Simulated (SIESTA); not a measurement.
# NbRh under changes of volume

One of the cells (16.191 Å³/atom); the others are scaled copies at fixed shape and fractional positions:

```
CELL_PARAMETERS angstrom
4.92160 0.00000 0.00000
0.00000 2.86669 0.00000
-1.72334 0.00000 6.88557
ATOMIC_POSITIONS crystal
Rh 0.74374 0.50000 0.66751
Rh 0.25626 0.50000 0.33249
Rh 0.50000 0.50000 0.00000
Nb 0.25548 0.00000 0.66517
Nb 0.00000 0.00000 0.00000
Nb 0.74452 0.00000 0.33483
```

The cell comes from a database or a generator and needn't be the stable form of this composition.

| Item | Value |
| --- | --- |
| Program | SIESTA 5.4.2 |
| Functional | PBEsol |
| Potentials or basis | PseudoDojo 0.4 standard (PBEsol files) |
| Basis | DZP (energy shift 0.003 Ry; two zetas on semicore shells) |
| Grid cutoff | 800 Ry |
| Energy shift | 0.003 Ry |
| k mesh | 6 × 9 × 4 |
| Occupations | fermi-dirac, width 0.05 eV |
| Spin | no spin polarisation |

```csv
volume (Å³/atom),energy over the lowest point (meV/atom),pressure (GPa),largest force (eV/Å)
14.921,20.68,11.1,0.335
15.239,4.78,5.2,0.265
15.556,0.00,-0.1,0.207
16.191,19.17,-9.1,0.093
16.509,?,?,?
16.826,70.30,-16.3,0.064
```

Task: What does the run at 16.509 Å³/atom give?

Result: Energy over the lowest point 41.20 meV/atom; pressure -12.9 GPa; largest force 0.066 eV/Å.

Worked out: A Birch-Murnaghan fit of order 3 (a polynomial in V^(-2/3)) to the other rows has its minimum at 15.54 Å³/atom with B0 = V·E''(V) = 246 GPa and B' = 4.4 at fixed shape and positions, which overstates the stiffness. It gives 41.21 meV/atom at 16.509 Å³/atom, against the run's 41.20, and -dE/dV = -13.0 GPa, against -12.9.

Energies are extrapolated to zero smearing.

Caveats: the basis of atomic orbitals isn't converged, which shifts pressures, moduli and gaps.

Timing: 6 timed runs behind this (PBEsol single point; inputs of 6 atoms) took 2.8 to 3.1 min of wall time each (median 2.9 min), on one thread of AMD EPYC 9R45 (Zen 5). Launch command of the longest: `siesta < NbRh.fdf > NbRh.out 2>&1`. The hosts were shared, so the times are rough.
